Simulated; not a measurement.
Crystal: ZrPRu.

```
Ru Zr P
1.0
     6.45438    0.00000    0.00000
    -3.22719    5.58966    0.00000
     0.00000    0.00000    3.80105
Ru Zr P
3 3 3
Direct
  0.00000 0.24439 0.50000
  0.24439 0.00000 0.50000
  0.75561 0.75561 0.50000
  0.00000 0.58407 0.00000
  0.58407 0.00000 0.00000
  0.41593 0.41593 0.00000
  0.00000 0.00000 0.00000
  0.33333 0.66667 0.50000
  0.66667 0.33333 0.50000
```

The cell is a database's computed one.

* Program: an electronic-structure code
* Task: relaxation of cell and atoms
* Functional: PBEsol
* Potentials or basis: built-in PAW
* Cutoff: 420 eV (not typed: the program's choice for these potentials)
* k mesh: 5 × 5 × 7
* Occupations: fermi-dirac, width 0.05 eV
* Spin: no spin polarisation

At the start: volume 15.24 Å³/atom.

Problem. Where does the relaxation end?

Solution. It ends after 6 steps and the volume is 14.91 Å³/atom (-2.1 %); space group P-62m (No. 189, to 0.05 Å).

The path:
| step | energy change (eV) | largest force (eV/Å) | volume (Å³) |
| --- | --- | --- | --- |
| 1 | 0.0000 | 0.0591 | 137.13 |
| 2 | -0.0089 | 0.0626 | 131.66 |
| 3 | -0.0444 | 0.0305 | 134.30 |
| 4 | -0.0446 | 0.0029 | 134.21 |
| 5 | -0.0447 | 0.0050 | 134.21 |
| 6 | -0.0439 | 0.0050 | 134.21 |

Final structure:
```xyz
9
Lattice="6.4104 0.0000 0.0000 -3.2052 5.5516 0.0000 0.0000 0.0000 3.7714" Properties=species:S:1:pos:R:3 pbc="T T T"
Ru   -0.7830    1.3562    1.8857
Ru    1.5660    0.0000    1.8857
Ru    2.4222    4.1954    1.8857
Zr   -1.8720    3.2424    0.0000
Zr    3.7439    0.0000    0.0000
Zr    1.3332    2.3092    0.0000
P     0.0000    0.0000    0.0000
P     0.0000    3.7010    1.8857
P     3.2052    1.8505    1.8857
```

Caveat: the plane-wave basis is chosen anew once the cell has moved, so the energies of steps on either side of that aren't comparable; the PAW data sets come from PBE, with cores solved anew for the run's functional, which leaves a small shift of forces and pressure.

Time and hardware: the PBEsol cell relaxation behind this (9 atoms in its input) took 73 s (wall time) on 4 threads of AMD EPYC 7571, with a peak memory of 0.64 GiB. Launch command: `dft run input.yaml --threads 4 --pin off --max-ram 11264MiB --backend cpu --events-out ev --progress --plain --runs-dir out`. The host was shared, so the time is rough. The program was a development build.
